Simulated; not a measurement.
# ScAl: strain energy, fitted

ScAl, Pm-3m, a = 3.369 Å. The structure is a Materials Project entry; whether it is the stable form wasn't checked. The program: r2SCAN, PAW, 500 eV, Γ-centred 16×16×16 mesh on 2 atoms, Gaussian smearing 0.10 eV; no spin polarisation. Series: uniaxial strain along c, with a, b and atoms relaxed; x is the strain in per cent. y is the free energy over the unstrained cell, V0 = 19.121 Å³/atom.

| x (%) | y (meV/atom) |
| --- | --- |
| -6.0 | ? |
| -4.0 | 4.89 |
| -2.0 | 1.17 |
| 0.0 | 0.00 |
| 2.0 | 0.88 |
| 4.0 | 2.87 |
| 6.0 | 5.45 |

Q: Fit y = c2 x² + c3 x³ to the other rows, turn c2 into a modulus, and predict the missing energy.

A: Least squares on the rows shown. y = 0.2441 x² − 0.01551 x³. In eV per unit strain² c2 is 2.441; this is Young's modulus along the axis (E = ½ Y V0 ε²): 2 × 2.441 × 160.2 / (19.121) = 41 GPa. At x = -6.0 the fit asked for gives 12.14 meV/atom. The run gave 11.59 meV/atom, so the fit is 0.55 meV/atom too high, 4.7 % of the span of the series, against an rms of 0.04 meV/atom on the fitted rows. The row lies outside the fitted range. With a term in x⁴ added, a fit to the same known rows predicts 12.20 meV/atom, no real gain.

Wall times with 2 atoms in the input, where recorded: r2SCAN single point, 20 s; r2SCAN cell relaxation (6 runs), 3.1 to 4.3 min each. They ran on one thread of Intel Xeon at 2.5 GHz (Skylake/Cascade Lake). This isn't a like-for-like benchmark. The hosts were shared with other jobs. The program was a development build.
